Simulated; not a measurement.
## Calculated gradients around a point defect for ZnS with Br replacing S

Defect: Br replacing S, cell charge +1, 24 atoms; a supercell of ZnS (space group P6_3mc) built from an entry of the Crystallography Open Database (COD), with the ions relaxed around the defect (PBE).

```cif
data_Zn12S11Br
_symmetry_space_group_name_H-M 'P31m'
_symmetry_Int_Tables_number 157
_cell_length_a 6.6211
_cell_length_b 6.6211
_cell_length_c 12.5200
_cell_angle_alpha 90.000
_cell_angle_beta 90.000
_cell_angle_gamma 120.000
loop_
_atom_site_label
_atom_site_type_symbol
_atom_site_symmetry_multiplicity
_atom_site_Wyckoff_symbol
_atom_site_fract_x
_atom_site_fract_y
_atom_site_fract_z
Zn1 Zn 3 c 0.6649 0.6649 0.9974
Zn4 Zn 3 c 0.6296 0.6296 0.5103
Zn7 Zn 1 a 0.0000 0.0000 0.2255
Zn8 Zn 2 b 0.3333 0.6667 0.2453
Zn10 Zn 3 c 0.0000 0.6659 0.7536
S13 S 3 c 0.6632 0.6632 0.1854
S16 S 3 c 0.6671 0.6671 0.6906
Br Br 1 a 0.0000 0.0000 0.4374
S20 S 2 b 0.3333 0.6667 0.4345
S22 S 3 c 0.0000 0.6679 0.9385
```

One atom of each set is listed.

The numbers come from a DFT calculation (PBE, plane waves and PAW, scalar-relativistic, 420 eV cutoff, Γ-centred 3×3×2 k-points, Fermi–Dirac smearing 0.01 eV, cell charge +1).

Conventions: |V_zz| ≥ |V_yy| ≥ |V_xx|, η = (V_xx − V_yy)/V_zz, C_Q = eQV_zz/h.

Moments used: Q(79Br) = 308.7 mb; Q(67Zn) = 122.0 mb; Q(33S) = -69.40 mb.

The last gradient column comes from a run on the pure host: its own cell of 8 atoms at the same lattice, PBE, 10×10×3 k-points, ions relaxed with PBE. Small differences can come from the two k-meshes.

**Question.** What gradients do the nuclei at and around the defect feel?

**Answer.** The run is not spin-polarised.

| site | atoms alike | distance (Å) | V_zz (10²¹ V/m²) | η | C_Q (MHz) | V_zz (η) in the pure host |
| --- | --- | --- | --- | --- | --- | --- |
| Br | 1 | 0.00 | -0.90 | 0.00 | -6.73 | S 0.18 (0.00) |
| Zn4 | 3 | 2.62 | 8.64 | 0.22 | 25.5 | 0.15 (0.00) |
| Zn7 | 1 | 2.65 | 9.45 | 0.00 | 27.9 | -0.007 (0.00) |
| S20 | 2 | 3.82 | -0.012 | 0.00 | 0.021 | 0.18 (0.00) |
| S16 | 3 | 3.86 | 1.91 | 0.05 | -3.20 | 0.11 (0.00) |
| S13 | 3 | 3.86 | 1.36 | 0.75 | -2.28 | 0.11 (0.00) |
| Zn1 | 3 | 5.94 | 1.17 | 0.27 | 3.46 | 0.15 (0.00) |
| S22 | 3 | 6.62 | 0.37 | 0.33 | -0.620 | 0.18 (0.00) |

The nearest sites are listed, then the nearest (where missing) and the farthest of each element: 8 of 10 sites, with |V_zz| up to 1.67 on the others.

Against the pure host, among the host's own atoms, the gradient tensor moves most on Zn7 at 2.65 Å, by 9.45 along its most changed direction (V_zz from -0.007 to 9.45); on S22, the farthest listed (6.62 Å), it moves by 0.19. On Zn4 and S13 the largest value lies along another axis than in the host, so the two V_zz can't be compared directly.

The impurity has 4 Zn at 2.62–2.65 Å.

The defect repeats with the cell of 24 atoms, so it feels its images. S20 and S22 lie about as near to a second image as to the first, so V_zz and η there (zeros too) aren't those beside a lone defect. The relaxation keeps the site symmetry 3m of the start, so the impurity can move only along its axis; a start off the site could end lower. A uniform background compensates the cell's charge.

Timing: of two timed runs behind this (inputs of 8 to 24 atoms), the shorter took 65 s of wall time and the longer 3.3 min, on one thread of Arm Neoverse N1 or Arm Neoverse V1. Launch command: `dft run input.yaml --threads 1 --pin off --max-ram 3072MiB --backend cpu --events-out ev --progress --plain --runs-dir out`. The machines were shared, and the program was a development build.
